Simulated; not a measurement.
# CdSe (Fm-3m): a series of runs, part 2 of 2

### Step 5. Single point, PBE, 23.26 Å³/atom (volume scaled by 0.98)

Input file input.yaml:

```yaml
crystal:
  lattice:
    - [0.0, 2.8546691101, 2.8546691101]
    - [2.8546691101, 0.0, 2.8546691101]
    - [2.8546691101, 2.8546691101, 0.0]
  atoms:
    - { symbol: Cd, position: [0.0, 0.0, 0.0] }
    - { symbol: Se, position: [0.5, 0.5, 0.5] }
kpoints:
  mp_grid: { grid: [8, 8, 8] }
scf:
  occupations: { method: fermi_dirac, width: 0.05 }
hamiltonian:
  xc: pbe
  pseudopotentials: { kind: all_electron, lapw: { basis_error: 0.0005 } }
output:
  forces: true
  stress: true
  eigenvalues: true
```

On the command line:

```bash
$ dft run input.yaml --threads 1 --pin off --max-ram 2560MiB --backend cpu --events-out ev --progress --plain --runs-dir out
```

It took 5 s on 1 thread of Intel Xeon 6975P-C (Granite Rapids), shared host; peak memory 0.35 GiB.

The run converged. Its results:

* Free energy: -218362.0780 eV
* Pressure: 0.9 GPa
* Band gap on the k mesh: none (metal or under the smearing width)

### Step 6. Single point, PBE, 23.74 Å³/atom

input.yaml, as its differences from that of step 5:

```diff
@@ -2,5 +2,5 @@
   lattice:
-    - [0.0, 2.8546691101, 2.8546691101]
-    - [2.8546691101, 0.0, 2.8546691101]
-    - [2.8546691101, 2.8546691101, 0.0]
+    - [0.0, 2.873958, 2.873958]
+    - [2.873958, 0.0, 2.873958]
+    - [2.873958, 2.873958, 0.0]
   atoms:
```

Potentials or basis: all-electron LAPW, scalar-relativistic.

On the command line:

```bash
$ dft run input.yaml --threads 1 --pin off --max-ram 2560MiB --backend cpu --events-out ev --progress --plain --runs-dir out
```

Run time: 4.7 s. Hardware: 1 thread of Intel Xeon 6975P-C (Granite Rapids), shared host; peak memory 0.35 GiB.

The run converged. Its results:

| Item | Value |
| --- | --- |
| Free energy | -218362.0797 eV |
| Pressure | -0.3 GPa |
| Band gap on the k mesh | none (metal or under the smearing width) |

### Step 7. Single point, PBE, 24.21 Å³/atom (volume scaled by 1.02)

input.yaml, as its differences from that of step 6:

```diff
@@ -2,5 +2,5 @@
   lattice:
-    - [0.0, 2.873958, 2.873958]
-    - [2.873958, 0.0, 2.873958]
-    - [2.873958, 2.873958, 0.0]
+    - [0.0, 2.8929913891, 2.8929913891]
+    - [2.8929913891, 0.0, 2.8929913891]
+    - [2.8929913891, 2.8929913891, 0.0]
   atoms:
```

On the command line:

```bash
$ dft run input.yaml --threads 1 --pin off --max-ram 2560MiB --backend cpu --events-out ev --progress --plain --runs-dir out
```

Wall time 4.5 s (1 thread of Intel Xeon 6975P-C (Granite Rapids), shared host); peak memory 0.36 GiB.

Results (log left out):

```
Free energy            : -218362.0746 eV
Pressure               : -1.4 GPa
Band gap on the k mesh : none (metal or under the smearing width)
```

### Step 8. Single point, PBE, 24.69 Å³/atom (volume scaled by 1.04)

input.yaml, as its differences from that of step 7:

```diff
@@ -2,5 +2,5 @@
   lattice:
-    - [0.0, 2.8929913891, 2.8929913891]
-    - [2.8929913891, 0.0, 2.8929913891]
-    - [2.8929913891, 2.8929913891, 0.0]
+    - [0.0, 2.9117775739, 2.9117775739]
+    - [2.9117775739, 0.0, 2.9117775739]
+    - [2.9117775739, 2.9117775739, 0.0]
   atoms:
```

On the command line:

```bash
$ dft run input.yaml --threads 1 --pin off --max-ram 2560MiB --backend cpu --events-out ev --progress --plain --runs-dir out
```

Wall time 4.5 s (1 thread of Intel Xeon 6975P-C (Granite Rapids), shared host); peak memory 0.36 GiB.

Results (log left out):

| Property | Result |
| --- | --- |
| Free energy | -218362.0633 eV |
| Pressure | -2.4 GPa |
| Band gap on the k mesh | none (metal or under the smearing width) |

### Step 9. Single point, PBE, 25.16 Å³/atom (volume scaled by 1.06)

input.yaml, as its differences from that of step 8:

```diff
@@ -2,5 +2,5 @@
   lattice:
-    - [0.0, 2.9117775739, 2.9117775739]
-    - [2.9117775739, 0.0, 2.9117775739]
-    - [2.9117775739, 2.9117775739, 0.0]
+    - [0.0, 2.9303244279, 2.9303244279]
+    - [2.9303244279, 0.0, 2.9303244279]
+    - [2.9303244279, 2.9303244279, 0.0]
   atoms:
```

Potentials or basis: all-electron LAPW, scalar-relativistic.

On the command line:

```bash
$ dft run input.yaml --threads 1 --pin off --max-ram 2560MiB --backend cpu --events-out ev --progress --plain --runs-dir out
```

It took 4.6 s on 1 thread of Intel Xeon 6975P-C (Granite Rapids), shared host; peak memory 0.35 GiB.

The run converged. Its results:

| Item | Value |
| --- | --- |
| Free energy | -218362.0465 eV |
| Pressure | -3.3 GPa |
| Band gap on the k mesh | none (metal or under the smearing width) |

### Step 10. Projected density of states, PBEsol+D4, non-collinear spin, random start (cell squeezed)

Input file input.yaml:

```yaml
crystal:
  lattice:
    - [0.0, 2.8351159683, 2.8351159683]
    - [2.8351159683, 0.0, 2.8351159683]
    - [2.8351159683, 2.8351159683, 0.0]
  atoms:
    - { symbol: Cd, position: [0.0, 0.0, 0.0], spin: 0.38, spin_axis: [0.796448, -0.604564, -0.013143] }
    - { symbol: Se, position: [0.5, 0.5, 0.5] }
kpoints:
  mp_grid: { grid: [6, 6, 6] }
  band_path:
    path:
      - [0.0, 0.0, 0.0]
      - [0.5, 0.0, 0.5]
      - [0.5, 0.25, 0.75]
      - [0.375, 0.375, 0.75]
      - [0.0, 0.0, 0.0]
      - [0.5, 0.5, 0.5]
      - [0.625, 0.25, 0.625]
      - [0.5, 0.25, 0.75]
    npoints: 6
scf:
  occupations: { method: gaussian, width: 0.1 }
hamiltonian:
  xc: pbesol
  dispersion: d4
  pseudopotentials:
    kind: all_electron
    lapw: { basis_error: 0.0001 }
    relativity: none
magnetization:
  noncollinear: true
output:
  forces: true
  stress: true
  eigenvalues: true
  fatbands: true
  dos: { projected: true, de: 0.1, e_range: [-20, 8] }
  populations: true
```

Potentials or basis: all-electron LAPW, non-relativistic.

On the command line:

```bash
$ dft run input.yaml --threads 1 --pin off --max-ram 2560MiB --backend cpu --events-out ev --progress --plain --runs-dir out
```

It took 67 s on 1 thread of Intel Xeon 6975P-C (Granite Rapids), shared host; peak memory 0.64 GiB.

It converged, with:

```yaml
Free_energy: -214001.4539 eV
Pressure: -1.2 GPa
Band_gap_on_the_k_mesh: 0.28 eV, indirect (least direct gap 1.66 eV)
Band_gap_along_the_path: 0.25 eV, indirect (least direct gap 1.66 eV)
Net_moment: 0.00 μB per cell
Absolute_moment: 0.00 μB per cell
Loewdin_charges: Cd +1.29; Se -1.11 e
```

Levels at the corners of the path, in eV from the valence-band top:
| point | band 41 | band 42 | band 43 | band 44 | band 45 | band 46 | band 47 | band 48 |
| --- | --- | --- | --- | --- | --- | --- | --- | --- |
| Γ | -0.61 | -0.61 | -0.61 | -0.61 | 1.05 | 1.05 | 8.44 | 8.44 |
| X | -2.17 | -2.17 | -2.17 | -2.17 | 0.25 | 0.25 | 5.12 | 5.12 |
| W | -3.35 | -3.35 | -2.90 | -2.90 | 3.51 | 3.51 | 6.01 | 6.01 |
| K | -3.58 | -3.58 | -1.48 | -1.48 | 1.96 | 1.96 | 6.20 | 6.20 |
| Γ | -0.61 | -0.61 | -0.61 | -0.61 | 1.05 | 1.05 | 8.44 | 8.44 |
| L | -0.05 | -0.05 | -0.05 | -0.05 | 3.04 | 3.04 | 5.24 | 5.24 |
| U | -3.58 | -3.58 | -1.48 | -1.48 | 1.96 | 1.96 | 6.20 | 6.20 |
| W | -3.35 | -3.35 | -2.90 | -2.90 | 3.51 | 3.51 | 6.01 | 6.01 |

States per cell in windows of 0.5 eV (zero at the valence-band top; states under -8 eV left out):
```tsv
from (eV)	total	Se2 4p	Cd1 5s	Cd1 4d	Se2 4s	Cd1 4s	Cd1 4p
-8.0	0.25	0.00	0.00	0.20	0.04	0.00	0.00
-7.5	0.00	0.00	0.00	0.00	0.00	0.00	0.00
-7.0	0.00	0.00	0.00	0.00	0.00	0.00	0.00
-6.5	0.00	0.00	0.00	0.00	0.00	0.00	0.00
-6.0	0.00	0.00	0.00	0.00	0.00	0.00	0.00
-5.5	0.00	0.00	0.00	0.00	0.00	0.00	0.00
-5.0	0.15	0.09	0.05	0.01	0.00	0.00	0.00
-4.5	0.90	0.62	0.22	0.03	0.02	0.00	0.00
-4.0	0.64	0.45	0.12	0.02	0.04	0.00	0.00
-3.5	0.18	0.13	0.03	0.01	0.02	0.00	0.00
-3.0	0.60	0.51	0.05	0.01	0.01	0.00	0.00
-2.5	0.59	0.51	0.03	0.01	0.01	0.00	0.00
-2.0	0.77	0.69	0.02	0.02	0.00	0.00	0.00
-1.5	0.87	0.79	0.02	0.02	0.00	0.00	0.00
-1.0	0.85	0.79	0.01	0.03	0.00	0.00	0.00
-0.5	0.44	0.42	0.00	0.02	0.00	0.00	0.00
0.0	0.00	0.00	0.00	0.00	0.00	0.00	0.00
0.5	0.02	0.00	0.01	0.00	0.00	0.00	0.00
1.0	0.06	0.01	0.04	0.00	0.00	0.00	0.00
1.5	0.12	0.02	0.07	0.00	0.00	0.00	0.00
2.0	0.19	0.04	0.11	0.00	0.01	0.00	0.00
2.5	0.31	0.07	0.16	0.00	0.01	0.00	0.00
3.0	0.77	0.16	0.30	0.00	0.03	0.00	0.00
3.5	0.55	0.09	0.16	0.00	0.02	0.00	0.00
4.0	0.00	0.00	0.00	0.00	0.00	0.00	0.00
4.5	0.04	0.00	0.00	0.00	0.00	0.00	0.00
5.0	0.81	0.07	0.09	0.00	0.00	0.00	0.00
5.5	1.01	0.04	0.04	0.00	0.00	0.00	0.00
6.0	0.68	0.02	0.02	0.00	0.00	0.00	0.00
6.5	0.59	0.02	0.02	0.00	0.00	0.00	0.00
7.0	0.76	0.05	0.05	0.00	0.00	0.00	0.00
7.5	1.13	0.07	0.09	0.00	0.00	0.00	0.00
```

Moments on the atoms (μB; x, y, z):
```
Cd  0.00 0.00 0.00
Se  0.00 0.00 0.00
```

Caveat: relativity is left out, which matters for the heavier elements; the starting moments weren't kept.

### Step 11. The reference run

An earlier run on the cell as given: functional PBE; potentials or basis all-electron LAPW, scalar-relativistic; cutoff 218 eV (chosen from the basis error); basis error allowed 0.001 eV/atom; k mesh 8 × 8 × 8; occupations fermi-dirac, width 0.05 eV; no spin polarisation.

* Pressure: -0.3 GPa
* Band gap on the k mesh: none (metal or under the smearing width)
* Loewdin charges: Cd +1.20; Se -1.03 e

### Step 12. Summary

| task | level | potentials or basis | spin | fixed moment (μB) | cell | k mesh | cutoff (eV) | smearing | basis error allowed | other keys | gap on the mesh (eV) | pressure (GPa) |
| --- | --- | --- | --- | --- | --- | --- | --- | --- | --- | --- | --- | --- |
| density of states | r2SCAN | all-electron LAPW, non-relativistic | collinear, random start | 1.0 | volume scaled by 1.08 | 8 × 8 × 8 | 203 | methfessel-paxton 0.15 eV | 0.001 eV/atom | - | - | 0.1 |
| projected density of states | PBEsol+D4 | all-electron LAPW, non-relativistic | non-collinear, random start | - | cell squeezed | 6 × 6 × 6 | 290 | gaussian 0.1 eV | 0.0001 eV/atom | hamiltonian.pseudopotentials.lapw.basis_error = 0.0001 | 0.28 | -1.2 |
| single point | PBE | all-electron LAPW, scalar-relativistic | off | - | as given | 8 × 8 × 8 | 218 | fermi-dirac 0.05 eV | 0.001 eV/atom | - | none | -0.3 |

Caveats: relativity is left out, which matters for the heavier elements (some runs); the total moment is fixed, so each spin has its own Fermi level (some runs); the starting moments weren't kept (some runs).

Compare energies only between runs with the same functional and basis.
